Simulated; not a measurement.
# YbI2 (P-3m1): a series of runs, part 2 of 2

The steps go on from the part before.

### Step 8. Single point, r2SCAN, collinear spin, ferromagnetic start, 47.60 Å³/atom (volume scaled by 1.06)

input.yaml

```yaml
crystal:
  lattice:
    - [4.5838714697, 0.0, 0.0]
    - [-2.2919357348, 3.9697491404, 0.0]
    - [0.0, 0.0, 7.8479925218]
  atoms:
    - { symbol: Yb, position: [0.0, 0.0, 0.0], spin: 1.0 }
    - { symbol: I, position: [0.6666666667, 0.3333333333, 0.230881] }
    - { symbol: I, position: [0.3333333333, 0.6666666667, 0.769119] }
hamiltonian:
  xc: r2scan
  pseudopotentials: { kind: paw }
magnetization:
  spin_polarized: true
kpoints:
  mp_grid: { grid: [7, 7, 4] }
scf:
  occupations: { method: fermi_dirac, width: 0.05 }
output:
  forces: true
  stress: true
  eigenvalues: true
```

Command:

```console
$ dft run input.yaml --threads 2 --pin off --max-ram 5632MiB --backend cpu --events-out ev --progress --plain --runs-dir out
```

It took 33 s on 2 threads of Intel Xeon Platinum 8375C at 2.90GHz (Ice Lake), shared host; peak memory 0.98 GiB.

It converged, with:

* Free energy: -28867.0993 eV
* Pressure: -1.5 GPa
* Largest force: 0.284 eV/Å
* Band gap on the k mesh: 1.24 eV, indirect (least direct gap 1.27 eV)
* Net moment: 0.00 μB per cell
* Absolute moment: 0.00 μB per cell

Caveat: the magnetic or orbital state may not be the lowest; odd divisions of the mesh miss points on the zone boundary, where band edges often lie, so the gap on the mesh can be too wide; spin-orbit coupling is left out, which moves the levels of the heavy elements; without U or exact exchange the f levels are misplaced, which can shift volumes; the PAW data sets come from PBE, with cores solved anew for the run's functional, which leaves a small shift of forces and pressure; the starting moments weren't kept.

### Step 9. Equation of state, r2SCAN, collinear spin, ferromagnetic start

Potentials or basis: built-in PAW.

No new run: the results of the series are fitted here.

What came out:

| Quantity | Value |
| --- | --- |
| Equilibrium volume | 44.14 Å³/atom |
| Bulk modulus at fixed shape and positions | 23 GPa |
| Pressure derivative of the bulk modulus | 4.4 |

Energy against volume, from the lowest point:
```
volume (Å³/atom)  energy (meV/atom)
          42.214               6.51
          43.112               1.76
          44.010               0.00
          44.908               0.91
          45.807               4.22
          46.705               9.66
          47.603              17.03
```

Caveat: the magnetic or orbital state may not be the lowest; the cell was scaled at fixed shape and fractional positions, which overstates the stiffness of a crystal with free parameters, most of all of layers and chains; the PAW data sets were made with another functional, which shifts forces and pressure a little; spin-orbit coupling is left out, which moves the levels of the heavy elements; without U or exact exchange the f levels are misplaced, which can shift volumes. The state reached can hang on the start; a lower one may exist.

### Step 10. Phonons, PBE, collinear spin, ferromagnetic start

input.yaml

```yaml
crystal:
  lattice:
    - [4.4956981404, 0.0, 0.0]
    - [-2.2478490702, 3.8933887973, 0.0]
    - [0.0, 0.0, 7.697032]
  atoms:
    - { symbol: Yb, position: [0.0, 0.0, 0.0], spin: 1.0 }
    - { symbol: I, position: [0.6666666667, 0.3333333333, 0.230881] }
    - { symbol: I, position: [0.3333333333, 0.6666666667, 0.769119] }
hamiltonian:
  xc: pbe
  pseudopotentials: { kind: paw }
magnetization:
  spin_polarized: true
kpoints:
  mp_grid: { grid: [6, 6, 4] }
scf:
  occupations: { method: gaussian, width: 0.01 }
phonons:
  method: dfpt
  dielectric: true
  rigid_motions: translations
```

Potentials or basis: built-in PAW.

Command:

```console
$ dft run input.yaml --threads 2 --pin off --max-ram 5632MiB --backend cpu --events-out ev --progress --plain --runs-dir out
```

What it wrote:

```text
Warning: where an SCF of this run starts from atoms to list the orders of its open shells, Yb (site 0, from 0) starts with 0.44 μB on its 4f shell and 0.44 μB on its 5d shell, in the place of the 1.00 μB that the deck gives it: its open shells can hold no more by Hund's first rule. To start from spheres of the given moment, type scf.initial_density.shell_occupations: []
Warning: RAYON_NUM_THREADS=2 ignored (pool sized by the plan → 2); use --threads N
Engine: dft, x86_64-unknown-linux-gnu
Pseudopotentials: kind: paw
Pseudopotential: Yb, paw, valence charge 24, recommended cutoff 420 eV (normal), Yb.paw
Pseudopotential: I, paw, valence charge 17, recommended cutoff 420 eV (normal), I.paw
Functional definition: PBE
  parameter kappa = 0.804
  parameter beta = 0.06672455060314922
  exchange = pbe_x(kappa = kappa, mu = beta*pi^2/3)
  correlation = pbe_c(beta = beta)
Crystal: 3 atoms, lattice volume = 134.725 Å³
Basis set: ecut = 420 eV, 2623 PW (Γ), exchange–correlation on 64×64×108 points (8 copies of the dense FFT grid, shifted against one another)
Bands: 36, of which v1, the nominal top of the filled ones, is band 29 counted from 1 (28 counted from 0)
Symmetry: 12 space group operations
Space group: P-3m1 (ITA 164), of the structure as read, at distance tolerance 5.1e-5 Å
Magnetic group: BNS 164.85 (UNI 1315), of the structure as read, at distance tolerance 5.1e-5 Å
k-points: 24 of 144
Non-local potential: Yb, projectors of the file, l = 0: 3, l = 1: 2, l = 2: 2, l = 3: 3
Non-local potential: I, projectors of the file, l = 0: 2, l = 1: 2, l = 2: 2, l = 3: 2
PAW form: soft (Blöchl's): semilocal exchange-correlation on the pseudo side does not see the compensation charge
PAW one-centre angular grid: Yb, 590 points (default); XC on 64 Gauss nodes
PAW one-centre angular grid: I, 590 points (default); XC on 64 Gauss nodes
Initial density: superposition of atomic densities (chi_scale 0.1, normalization cell)
Starting moments: Σ|m| = 1 μB on 1 of 3 sites
Initial wavefunctions: pseudopotential atomic-orbital guess
Functional: x = pbe(κ = 0.804, μ = 0.2195149727645171), c = pbe(β = 0.06672455060314922)
SCF 1 converged in 13 iterations: F = -28825.393009 eV  dr2 = 6.47e-12
Bands: 35, of which v1, the nominal top of the filled ones, is band 29 counted from 1 (28 counted from 0)
k-points: 47 of 144 (irreducible under 2 space group operations, time reversal used)
Initial density: read from a saved state, or passed on in memory by an earlier SCF of this step, an earlier step, the calling program or the single point that the run made first
Stability of the state it starts from, as read at its close in the collinear treatment: not read negative (Ritz values of 1 − χ₀K, real part plus size of imaginary part, from 0.57 to 0.62, by its mixing steps under the symmetry group of the SCF that read it); its run was given moments
iter 1 solved again at ethr=9.93e-7 eV; its pass at ethr=3.10e-3 eV (dr2=5.76e-4 eV) is discarded
SCF iter   1: F=—  HF=-28825.393010 eV  |F-HF|=—  |Δ(HF+E_count)|=         —  Δρ=9.29e-7 (↑9.29e-7 ↓9.29e-7)  dr2=4.36e-9  dr2_m=0.00e0  M=0.000 μB ∫|m|=0.000 μB  β_m=0.30  ethr=9.93e-7  ⟨swp⟩=3.7  Hψ=12357  notcnv=0
eigensolver tolerance schedule: the retry pair's looser diagonalisation over-reported the residual by 132186.58 of it (diagonalisation noise at an unbounded share of the residual, at the tolerance the schedule requests for it); recorded, not acted on — ethr = c·dr2/N_el stays at c = 1.0e-1
preconditioner: auto → Resta (q_TF=auto, 2.371 Å⁻¹)  ε∞=8.2  [insulator: Δε(μ)=0.931 eV  Ē_g=6.512 eV  σ=0.010 eV  W_gap=1.00  n_scr=34 (ndim 8)  ℏωp=17.5 eV  f_vac=0.244  D(μ)=0.00/eV (n_scr^D=0)  ε∞_Penn≈8.2]
spin=Collinear: Resta preconditioning applied to the charge; magnetization (m = ρ↑ − ρ↓) channel mixes plain (no charge-response kernel on spin).
SCF iter   2: F=—  HF=-28825.393009 eV  |F-HF|=—  |Δ(HF+E_count)|=   1.54e-6  Δρ=9.56e-7 (↑9.56e-7 ↓9.56e-7)  dr2=3.95e-9  dr2_m=0.00e0  M=0.000 μB ∫|m|=0.000 μB  β_m=0.30  ethr=7.52e-12  ⟨swp⟩=4.7  Hψ=6158  notcnv=0
SCF iter   3: F=—  HF=-28825.393009 eV  |F-HF|=—  |Δ(HF+E_count)|=   1.64e-9  Δρ=3.73e-7 (↑3.73e-7 ↓3.73e-7)  dr2=6.34e-10  dr2_m=0.00e0  M=0.000 μB ∫|m|=0.000 μB  β_m=0.42  ethr=6.82e-12  ⟨swp⟩=2.0  Hψ=1974  notcnv=0
SCF iter   4: F=—  HF=-28825.393009 eV  |F-HF|=—  |Δ(HF+E_count)|=  1.53e-10  Δρ=1.72e-7 (↑1.72e-7 ↓1.72e-7)  dr2=1.37e-10  dr2_m=0.00e0  M=0.000 μB ∫|m|=0.000 μB  β_m=0.64  ethr=1.09e-12  ⟨swp⟩=2.0  Hψ=2489  notcnv=0
SCF iter   5: F=-28825.393009 eV  HF=-28825.393009 eV  |F-HF|=1.46e-10  |Δ(HF+E_count)|=  2.18e-11  Δρ=1.41e-7 (↑1.41e-7 ↓1.41e-7)  dr2=9.26e-11  dr2_m=0.00e0  M=0.000 μB ∫|m|=0.000 μB  ethr=1.00e-12  ⟨swp⟩=7.0  Hψ=9111  notcnv=0
SCF 2 converged in 5 iterations: F = -28825.393009 eV  dr2 = 9.26e-11
[... 43 lines left out ...]
  k-point 1 ↑: bands = ["-44.6549", "-39.1818", "-39.1818", "-39.1817", "-39.1817", "-39.1760", "-39.1760", "-39.1758", "-39.1758", "-39.1724", "-39.1723", "-17.2046", "-17.1651", "-17.1651", "-7.1710", "-6.7964", "1.8637", "3.2694", "3.2694", "3.6002", "3.9420", "3.9420", "6.9075", "6.9351", "6.9351", "6.9580", "7.0030", "7.0188", "7.0188", "8.4539", "9.1638", "9.1638", "9.4124", "9.8192", "10.7620"]
  k-point 2 ↑: bands = ["-44.6549", "-39.1818", "-39.1818", "-39.1817", "-39.1817", "-39.1760", "-39.1760", "-39.1758", "-39.1758", "-39.1724", "-39.1724", "-17.2046", "-17.1651", "-17.1651", "-7.1470", "-6.8246", "2.0725", "3.2610", "3.2827", "3.2827", "3.9231", "3.9231", "6.9066", "6.9353", "6.9353", "6.9580", "6.9957", "7.0173", "7.0173", "8.6135", "9.1490", "9.1490", "9.7107", "10.0974", "10.8555"]
  k-point 46 ↓: bands = ["-44.6543", "-39.1817", "-39.1816", "-39.1816", "-39.1815", "-39.1760", "-39.1759", "-39.1759", "-39.1757", "-39.1723", "-39.1722", "-17.2126", "-17.1891", "-17.1833", "-6.7995", "-6.7398", "1.8111", "2.3817", "2.8863", "3.0744", "3.1998", "3.4502", "6.9085", "6.9106", "6.9316", "6.9353", "6.9463", "6.9513", "6.9589", "8.6223", "9.5374", "10.1238", "10.4889", "11.0178", "11.2270"]
--- Phonons (Γ-DFPT): 4 representative perturbations + reference, on 47 of 144 k-points (Σ response iterations 14) ---
  k mesh reduced under 2 symmetry operations, with k and −k counted as one. Each operation leaves every solved perturbation unchanged. A smaller set is not considered because the run solves the response to a homogeneous field
  ASR residual: 3.207e-4 → 0.000e0 eV/Å²; symmetrization residual: 7.327e-5 eV/Å²
  ASR residual per site (eV/Å²): 2.10e-4 3.21e-4 3.21e-4
  Γ frequencies (cm⁻¹): 0.00 0.00 0.00 69.65 69.65 87.93 87.93 89.40 117.26
  ε∞ (high-frequency dielectric tensor):
        4.726894     0.000000    -0.000000
        0.000000     4.726894     0.000000
       -0.000000     0.000000     3.123253
  ε⁰ (static dielectric tensor: ions relaxed, cell fixed):
        7.716662    -0.000000    -0.000000
       -0.000000     7.716662     0.000000
       -0.000000     0.000000     3.491559
  ε⁰ − ε∞ (ionic part):
        2.989768    -0.000000    -0.000000
       -0.000000     2.989768     0.000000
       -0.000000     0.000000     0.368306
  softest optical mode at Γ: 69.65 cm⁻¹; the repairs (sum rule, projections) moved no ω² at Γ by more than (1.45 cm⁻¹)²
  Born effective charges Z* (e; rows j = field, columns β = displacement):
    site 0:
         2.55197   -0.00000    0.00000
        -0.00000    2.55197    0.00000
        -0.00000    0.00000    1.19441
    site 1:
        -1.27598    0.00000   -0.00000
         0.00000   -1.27598   -0.00000
         0.00000   -0.00000   -0.59720
    site 2:
        -1.27598    0.00000   -0.00000
         0.00000   -1.27598   -0.00000
         0.00000   -0.00000   -0.59720
  Z* charge neutrality: 2.116e-3 e pre-enforcement
  solved inside a basis spanned on kpoints, on 8×8×4 k-points, its susceptibility summed on 10×10×6: ε∞ is read to err by 1.3e-2, Z* by 2.6e-2 e (field_mesh: kpoints solves on kpoints); Z* is corrected for what the basis lacks
  optical modes at Γ without the LO–TO term, one row a degenerate level:
      ω (cm⁻¹)  modes    IR ((D/Å)²/amu)
         69.65      2             0.0000
         87.93      2             2.9205
         89.40      1             0.0000
        117.26      1             0.3199
  optical modes at Γ + LO–TO along q̂ = [1.0000, 0.0000, 0.0000]:
      ω (cm⁻¹)  modes    IR ((D/Å)²/amu)
         69.65      2             0.0000
         87.93      1             1.4602
         89.40      1             0.0000
        112.35      1             1.4602
        117.26      1             0.3199
  optical modes at Γ + LO–TO along q̂ = [0.0000, 1.0000, 0.0000]:
      ω (cm⁻¹)  modes    IR ((D/Å)²/amu)
         69.65      2             0.0000
         87.93      1             1.4602
         89.40      1             0.0000
        112.35      1             1.4602
        117.26      1             0.3199
  optical modes at Γ + LO–TO along q̂ = [0.0000, 0.0000, 1.0000]:
      ω (cm⁻¹)  modes    IR ((D/Å)²/amu)
         69.65      2             0.0000
         87.93      2             2.9205
         89.40      1             0.0000
        123.98      1             0.3199
```

It took 4.7 min on 2 threads of Intel Xeon Platinum 8375C at 2.90GHz (Ice Lake), shared host; peak memory 1.9 GiB.

Results:

| Quantity | Value |
| --- | --- |
| Free energy | -28825.3930 eV |
| Band gap on the k mesh | 0.93 eV, indirect (least direct gap 0.96 eV) |
| Net moment | 0.00 μB per cell |
| Absolute moment | 0.00 μB per cell |
| Electronic dielectric tensor (diagonal) | 4.73, 4.73, 3.12 |
| Born charges (mean of the diagonal) | Yb +2.10; I -1.05 e |
| Highest phonon frequency at Γ, LO-TO splitting left out | 117 cm⁻¹ |
| Static dielectric tensor (diagonal) | 7.72, 7.72, 3.49 |

Phonon frequencies in cm⁻¹ (negative: imaginary):
```tsv
q point	frequencies
(0.000, 0.000, 0.000)	0 0 0 70 70 88 88 89 117
```

Electronic dielectric tensor:
```
4.73 0.00 0.00
0.00 4.73 0.00
0.00 0.00 3.12
```

Born effective charge tensors (e):
atom 1, Yb
```
2.55 0.00 0.00
0.00 2.55 0.00
0.00 0.00 1.19
```
atom 2, I
```
-1.28  0.00  0.00
 0.00 -1.28  0.00
 0.00  0.00 -0.60
```
atom 3, I
```
-1.28  0.00  0.00
 0.00 -1.28  0.00
 0.00  0.00 -0.60
```

Static dielectric tensor, electrons and zone-centre modes:
```
7.72 0.00 0.00
0.00 7.72 0.00
0.00 0.00 3.49
```

Caveat: spin-orbit coupling is left out, which moves the levels of the heavy elements; this functional lacks dispersion, which binds the layers, so the pressure and a relaxed spacing across them are unreliable; without U or exact exchange the f levels are misplaced, which can shift volumes. The state reached can hang on the start; a lower one may exist.
